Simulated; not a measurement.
# Stress against strain in TiO$_{2}$

```xyz
6
Lattice="-1.8925 1.8925 4.7570 1.8925 -1.8925 4.7570 1.8925 1.8925 -4.7570" Properties=species:S:1:pos:R:3 pbc="T T T"
Ti    0.0000    0.0000    0.0000
Ti    0.0000    1.8925    2.3785
O     0.0000    0.0000    1.9656
O     0.0000    1.8925    4.3441
O     0.0000    1.8925    0.4129
O     0.0000    0.0000    7.5484
```

Atom numbers follow the list: Ti1, Ti2, O3, O4, O5, O6.

The conventional cell has a = 3.785 Å, b = 3.785 Å, c = 9.514 Å, α = 90.00°, β = 90.00°, γ = 90.00°. Ti (atom 1) has 6 O at 1.94 to 1.97 Å as nearest neighbours. Around O (atom 3) lie 3 Ti at 1.94 to 1.97 Å.

The geometry is COD entry 9009086, unchecked; take it as a test cell.

Method: DFT, LDA, all-electron LAPW, scalar-relativistic.

Settings: a Γ-centred 13×13×13 k mesh, Fermi–Dirac smearing of 0.08 eV, basis error target 1 meV/atom, no spin polarisation.

The strain is applied along the Cartesian axes of the cell as listed (γ is the engineering shear, twice εxy = εyz = εzx). Fractional coordinates are held (clamped ions).

σ is the change of stress from the unstrained cell, whose pressure is -5.75 GPa (positive in compression); in σ tension is positive, so slopes are stress–strain coefficients at that pressure.

Only quantities that a quadratic follows smoothly over the whole series are listed; rougher ones are left out.

```
      γ  σxy (GPa)  σyz (GPa)
-0.0300      -1.81      -3.02
-0.0200      -1.21      -2.02
-0.0100      -0.61      -1.01
 0.0000       0.00       0.00
 0.0100       0.62       1.02
 0.0300       1.88       3.07
```

Q: Fit the series and read off the stiffness at zero strain.

A: Least-squares fits y = p0 + p1 x + p2 x² to the rows give σxy (GPa): p1 = 61.5, p2 = 38; σyz (GPa): p1 = 102, p2 = 26.

Q: One run, at γ = 0.0200, is withheld. Predict its row.

A: The fits give 1.25, 2.04; the run gave 1.24, 2.04.

Cost: 7 timed runs behind this (inputs of 6 atoms) took 3.3 to 7.4 min of wall time each (median 3.6 min), on 2 threads of various Arm Neoverse and Intel Xeon processors. Launch command: `dft run input.yaml --threads 2 --pin off --max-ram 8192MiB --backend cpu --events-out ev --progress --plain --runs-dir out`. The hosts were shared with other jobs. The program was a development build.
